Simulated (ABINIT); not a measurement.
# CeO (Fm-3m) in ABINIT: notebook

The runs below take CeO through single point, with PBE.

Program: ABINIT 10.8.3 (patched build). These are calculated values, not measurements. Logs are shortened: lines on timing, memory, paths and dates and some standing lists are left out, and cuts for length are marked. The log counts tension as positive stress, the text compression.

### Step 1. The crystal as given

The structure is cubic, space group Fm-3m (No. 225). Conventional cell: a = 4.966 Å, b = 4.966 Å, c = 4.966 Å, α = 90.00°, β = 90.00°, γ = 90.00°. Around Ce (site symmetry m-3m) lie 6 O at 2.48 Å. O (site symmetry m-3m) is surrounded by 6 Ce at 2.48 Å.

The cell comes from a database or a generator and needn't be the stable form of this composition.

### Step 2. Single point, PBE, non-collinear spin, ferromagnetic start

The input, run.abi:

```
# Pseudopotentials
pp_dirpath "./"
pseudos "Ce.GGA_PBE-dft.xml, O.GGA_PBE-dft.xml"

# Structure
acell 3*1.0
rprim
     0.0000000000     4.6924572545     4.6924572545
     4.6924572545     0.0000000000     4.6924572545
     4.6924572545     4.6924572545     0.0000000000
ntypat 2
znucl 58 8
natom 2
typat 1 2
xred
     0.0000000000     0.0000000000     0.0000000000
     0.5000000000     0.5000000000     0.5000000000

# Plane-wave basis
ecut 16.0
pawecutdg 32.0
pawxcdev 0

# k points
kptopt 3
ngkpt 4 4 4
nshiftk 1
shiftk 0.0 0.0 0.0

# Exchange and correlation
ixc 11

# Bands and occupations
nband 34
occopt 3
tsmear 0.00183747

# Spin
nsppol 1
nspinor 2
nspden 4
spinat
     1.0000000000     0.0000000000     0.0000000000
     0.0000000000     0.0000000000     0.0000000000
nsym 1
pawspnorb 0

# SCF cycle
nstep 80
tolvrs 1.0e-9

# Output
iomode 3
prtwf 0
prteig 0
prtebands 0
enunit 2
prtden 1
prtvha 1
prtvclmb 1
prtpot 1
```

Potentials or basis: unnamed-code PAW PBE default generated set, frozen core.

Started as:

```console
$ abinit run.abi > log 2>&1
```

run.abo:

```text
[... set-up lines left out ...]
 ETOT  1  -55.444314364847    -5.544E+01 1.205E+00 9.398E+00 9.073E-02 9.073E-02
 ETOT  2  -55.636157957006    -1.918E-01 3.511E-01 2.950E+01 4.865E-01 5.772E-01
 ETOT  3  -55.554362682706     8.180E-02 1.959E-01 1.417E+00 5.083E-01 6.894E-02
 ETOT  4  -55.563539027218    -9.176E-03 1.416E-01 5.709E-01 6.318E-03 6.262E-02
 ETOT  5  -55.562103183233     1.436E-03 7.913E-02 1.433E-01 3.021E-02 3.241E-02
 ETOT  6  -55.562262888467    -1.597E-04 8.069E-02 6.162E-02 1.241E-02 2.000E-02
 ETOT  7  -55.562285739956    -2.285E-05 2.928E-02 1.478E-02 1.694E-02 3.063E-03
 ETOT  8  -55.562291165363    -5.425E-06 3.494E-02 1.715E-03 2.070E-03 9.936E-04
 ETOT  9  -55.562291940330    -7.750E-07 1.691E-02 1.908E-04 7.974E-04 3.469E-04
 ETOT 10  -55.562291859442     8.089E-08 1.314E-02 3.623E-05 1.930E-04 1.539E-04
 ETOT 11  -55.562291984945    -1.255E-07 7.682E-03 2.170E-06 2.334E-04 2.969E-04
 ETOT 12  -55.562292011530    -2.658E-08 5.741E-03 2.893E-07 1.242E-04 1.727E-04
 ETOT 13  -55.562292017978    -6.448E-09 2.887E-03 2.428E-07 1.211E-04 5.162E-05
 ETOT 14  -55.562292018292    -3.143E-10 2.166E-03 4.381E-08 4.079E-05 1.083E-05
 ETOT 15  -55.562292018237     5.487E-11 1.816E-03 3.006E-09 9.926E-06 1.241E-06
 ETOT 16  -55.562292018259    -2.224E-11 7.777E-04 3.873E-10 7.152E-07 6.136E-07

 At SCF step   16       nres2   =  3.87E-10 < tolvrs=  1.00E-09 =>converged.

 Cartesian components of stress tensor (hartree/bohr^3)
  sigma(1 1)= -4.76988018E-05  sigma(3 2)=  2.55485928E-11
  sigma(2 2)= -4.76988271E-05  sigma(3 1)= -1.42621264E-10
  sigma(3 3)= -4.76989623E-05  sigma(2 1)= -2.64331304E-10

--- !ResultsGS
iteration_state: {dtset: 1, }
comment   : Summary of ground state results
lattice_vectors:
- [  0.0000000,   4.6924573,   4.6924573, ]
- [  4.6924573,   0.0000000,   4.6924573, ]
- [  4.6924573,   4.6924573,   0.0000000, ]
lattice_lengths: [   6.63614,    6.63614,    6.63614, ]
lattice_angles: [ 60.000,  60.000,  60.000, ] # degrees, (23, 13, 12)
lattice_volume:   2.0664789E+02
convergence: {deltae: -2.224E-11, res2:  3.873E-10, residm:  7.777E-04, diffor: null, }
etotal    :  -5.55622920E+01
entropy   :   0.00000000E+00
fermie    :   3.59284461E-01
cartesian_stress_tensor: # hartree/bohr^3
- [ -4.76988018E-05,  -2.64331304E-10,  -1.42621264E-10, ]
- [ -2.64331304E-10,  -4.76988271E-05,   2.55485928E-11, ]
- [ -1.42621264E-10,   2.55485928E-11,  -4.76989623E-05, ]
pressure_GPa:   1.4033E+00
xred      :
- [  0.0000E+00,   0.0000E+00,   0.0000E+00, Ce]
- [  5.0000E-01,   5.0000E-01,   5.0000E-01,  O]
cartesian_forces: # hartree/bohr
- [  6.31163417E-08,   1.71984504E-08,  -1.85544705E-09, ]
- [ -6.31163417E-08,  -1.71984504E-08,   1.85544705E-09, ]
force_length_stats: {min:   6.54438841E-08, max:   6.54438841E-08, mean:   6.54438841E-08, }
...

 Integrated electronic and magnetization densities in atomic spheres:
 ------------------------------------------------------------------------------------------------------------
 Radius=ratsph(iatom), smearing ratsm=  0.0000. mag(i)=approximate local magnetic moment.
    Atom    Radius     Total density      |mag|      mag(x)      mag(y)      mag(z)    mag(theta)  mag(phi)
    1 Ce   2.63806        9.514579      0.000000    0.000000   -0.000000   -0.000000    0.000000    0.000000
    2  O   1.79524        5.675769      0.000001    0.000001    0.000000    0.000000    0.000000    0.000000
 ------------------------------------------------------------------------------------------------------------
[... 43 lines left out ...]
   1.00000    1.00000    1.00000    1.00000    1.00000    1.00000    1.00000    1.00000
   1.00000    1.00000    1.00000    1.00000    1.00000    1.00000    1.00000    1.00000
   0.92143    0.92143    0.00000    0.00000    0.00000    0.00000    0.00000    0.00000
   0.00000    0.00000    0.00000    0.00000    0.00000    0.00000    0.00000    0.00000
   0.00000    0.00000
 prteigrs : prtvol=0 or 1, do not print more k-points.

 Fermi (or HOMO) energy (eV) =   9.77663   Average Vxc (eV)= -11.93516
 Eigenvalues (   eV  ) for nkpt=  64  k points:
 kpt#   1, nband= 34, wtk=  0.01563, kpt=  0.0000  0.0000  0.0000 (reduced coord)
 -25.09364  -25.09364   -9.48925   -9.48925   -6.87964   -6.87964   -6.87964   -6.87964
  -6.87964   -6.87964    5.14556    5.14556    5.14556    5.14556    5.14556    5.14556
   9.65353    9.65353   10.71409   10.71409   10.71411   10.71414   10.71416   10.71436
  10.91277   10.91277   10.91722   10.92647   10.96817   10.98886   11.03735   11.03735
  11.04413   11.05863
 prteigrs : prtvol=0 or 1, do not print more k-points.

--- !EnergyTerms
iteration_state     : {dtset: 1, }
comment             : Components of total free energy in Hartree
kinetic             :  2.03126468560894E+01
hartree             :  6.96057869041476E+00
xc                  : -1.10435659686361E+01
Ewald energy        : -5.23284846024224E+01
psp_core            :  4.62190481302110E+00
local_psp           : -2.41639315193335E+01
PAW spherical_terms :  7.90163548915217E-02
internal            : -5.55618353759753E+01
'-kT*entropy'       : -4.58839599524417E-04
total_energy        : -5.55622942155748E+01
total_energy_eV     : -1.51192704861284E+03
...

--- !EnergyTermsDC
iteration_state     : {dtset: 1, }
comment             : '"Double-counting" decomposition of free energy'
band_energy         : -2.50411684833076E+00
Ewald energy        : -5.23284846024224E+01
psp_core            :  4.62190481302110E+00
xc_dc               : -5.26637805476796E+00
PAW spherical_terms : -8.47584861598794E-02
internal            : -5.55618331786599E+01
'-kT*entropy'       : -4.58839599524417E-04
total_energy_dc     : -5.55622920182595E+01
total_energy_dc_eV  : -1.51192698882085E+03
...

--- !EnergyTermsWithPAWCore
iteration_state     : {dtset: 1, }
comment             : 'Components of total free energy, including PAW core contributions'
Total energy        : -8.54098258472382E+03
Total energy DC     : -8.54098258252651E+03
Total energy (eV)   : -2.32411976033117E+05
Total energy DC (eV): -2.32411975973325E+05
...

 Cartesian components of stress tensor (hartree/bohr^3)
  sigma(1 1)= -4.76988018E-05  sigma(3 2)=  2.55485928E-11
  sigma(2 2)= -4.76988271E-05  sigma(3 1)= -1.42621264E-10
  sigma(3 3)= -4.76989623E-05  sigma(2 1)= -2.64331304E-10

-Cartesian components of stress tensor (GPa)         [Pressure=  1.4033E+00 GPa]
- sigma(1 1)= -1.40334720E+00  sigma(3 2)=  7.51665553E-07
- sigma(2 2)= -1.40334794E+00  sigma(3 1)= -4.19606246E-06
- sigma(3 3)= -1.40335192E+00  sigma(2 1)= -7.77689547E-06

== END DATASET(S) ==============================================================
================================================================================

 -outvars: echo values of variables after computation  --------
            acell      1.0000000000E+00  1.0000000000E+00  1.0000000000E+00 Bohr
           etotal     -5.5562292018E+01
            fcart      6.3116341730E-08  1.7198450372E-08 -1.8554470467E-09
                      -6.3116341730E-08 -1.7198450372E-08  1.8554470467E-09
            rprim      0.0000000000E+00  4.6924572545E+00  4.6924572545E+00
                       4.6924572545E+00  0.0000000000E+00  4.6924572545E+00
                       4.6924572545E+00  4.6924572545E+00  0.0000000000E+00
           strten     -4.7698801755E-05 -4.7698827086E-05 -4.7698962299E-05
                       2.5548592848E-11 -1.4262126420E-10 -2.6433130425E-10
           xangst      0.0000000000E+00  0.0000000000E+00  0.0000000000E+00
                       2.4831414405E+00  2.4831414405E+00  2.4831414405E+00
             xred      0.0000000000E+00  0.0000000000E+00  0.0000000000E+00
                       5.0000000000E-01  5.0000000000E-01  5.0000000000E-01
 Calculation completed.
```

Wall time 5.7 min (1 thread of Arm Neoverse V1, shared host); peak memory 0.7 GiB.

Results:

| Property | Result |
| --- | --- |
| Free energy | -1511.9270 eV |
| Pressure | 1.4 GPa |
| Band gap on the k mesh | none (metal or under the smearing width) |
| Net moment | 0.00 μB per cell |
| Valence electrons inside the program's atomic spheres | Ce 9.51; O 5.68 |

Levels at points of the mesh, in eV from the Fermi level:
| k point | band 15 | band 16 | band 17 | band 18 | band 19 | band 20 | band 21 | band 22 |
| --- | --- | --- | --- | --- | --- | --- | --- | --- |
| (0.00, 0.00, 0.00) | -4.63 | -4.63 | -0.12 | -0.12 | 0.94 | 0.94 | 0.94 | 0.94 |
| (0.50, 0.00, 0.00) | -6.00 | -6.00 | 0.18 | 0.18 | 0.36 | 0.36 | 0.36 | 0.36 |
| (0.00, 0.50, 0.00) | -6.00 | -6.00 | 0.18 | 0.18 | 0.36 | 0.36 | 0.36 | 0.36 |
| (0.50, 0.50, 0.00) | -3.63 | -3.63 | -2.23 | -2.23 | 0.44 | 0.44 | 0.51 | 0.51 |
| (0.00, 0.00, 0.50) | -6.00 | -6.00 | 0.18 | 0.18 | 0.36 | 0.36 | 0.36 | 0.36 |
| (0.50, 0.00, 0.50) | -3.63 | -3.63 | -2.23 | -2.23 | 0.44 | 0.44 | 0.51 | 0.51 |
| (0.00, 0.50, 0.50) | -3.63 | -3.63 | -2.23 | -2.23 | 0.44 | 0.44 | 0.51 | 0.51 |
| (0.50, 0.50, 0.50) | -6.00 | -6.00 | 0.18 | 0.18 | 0.36 | 0.36 | 0.36 | 0.36 |

Moments on the atoms (μB; x, y, z):
```
Ce  0.00 0.00 0.00
O   0.00 0.00 0.00
```

Caveat: the k mesh is coarse (spacing up to 0.55 Å⁻¹), so the values aren't converged; the magnetic or orbital state may not be the lowest; spin-orbit coupling is left out, which moves the levels of the heavy elements; without U or exact exchange the f levels are misplaced, which can close gaps and shift moments and volumes. With open d or f shells a metallic result of PBE can be an artefact of self-interaction; +U or a hybrid may open a gap.

### Step 3. Single point, PBE, non-collinear spin, ferromagnetic start, spin-orbit coupling

Changes to run.abi since step 2:

```diff
@@ -45,3 +45,3 @@
 nsym 1
-pawspnorb 0
+pawspnorb 1
```

Potentials or basis: unnamed-code PAW PBE default generated set, frozen core.

Started as:

```console
$ abinit run.abi > log 2>&1
```

Wall time 6 min (1 thread of Arm Neoverse V1, shared host); peak memory 0.7 GiB.

It converged, with:

| Property | Result |
| --- | --- |
| Free energy | -1512.1656 eV |
| Pressure | 1.7 GPa |
| Band gap on the k mesh | none (metal or under the smearing width) |
| Net moment | 0.00 μB per cell |
| Valence electrons inside the program's atomic spheres | Ce 9.51; O 5.68 |

Levels at points of the mesh, in eV from the Fermi level:
```
           k point  band 15  band 16  band 17  band 18  band 19  band 20  band 21  band 22
(0.00, 0.00, 0.00)    -4.59    -4.59    -0.12    -0.12     0.91     0.91     0.91     0.91
(0.50, 0.00, 0.00)    -6.01    -6.01     0.17     0.17     0.30     0.30     0.36     0.36
(0.00, 0.50, 0.00)    -6.01    -6.01     0.17     0.17     0.30     0.30     0.36     0.36
(0.50, 0.50, 0.00)    -3.57    -3.57    -2.23    -2.23     0.38     0.38     0.41     0.41
(0.00, 0.00, 0.50)    -6.01    -6.01     0.17     0.17     0.30     0.30     0.36     0.36
(0.50, 0.00, 0.50)    -3.57    -3.57    -2.23    -2.23     0.38     0.38     0.41     0.41
(0.00, 0.50, 0.50)    -3.57    -3.57    -2.23    -2.23     0.38     0.38     0.41     0.41
(0.50, 0.50, 0.50)    -6.01    -6.01     0.17     0.17     0.30     0.30     0.36     0.36
```

Moments on the atoms (μB; x, y, z):
```
Ce  0.00 0.00 0.00
O   0.00 0.00 0.00
```

Caveat: the k mesh is coarse (spacing up to 0.55 Å⁻¹), so the values aren't converged; the magnetic or orbital state may not be the lowest; without U or exact exchange the f levels are misplaced, which can close gaps and shift moments and volumes. With open d or f shells a metallic result of PBE can be an artefact of self-interaction; +U or a hybrid may open a gap.
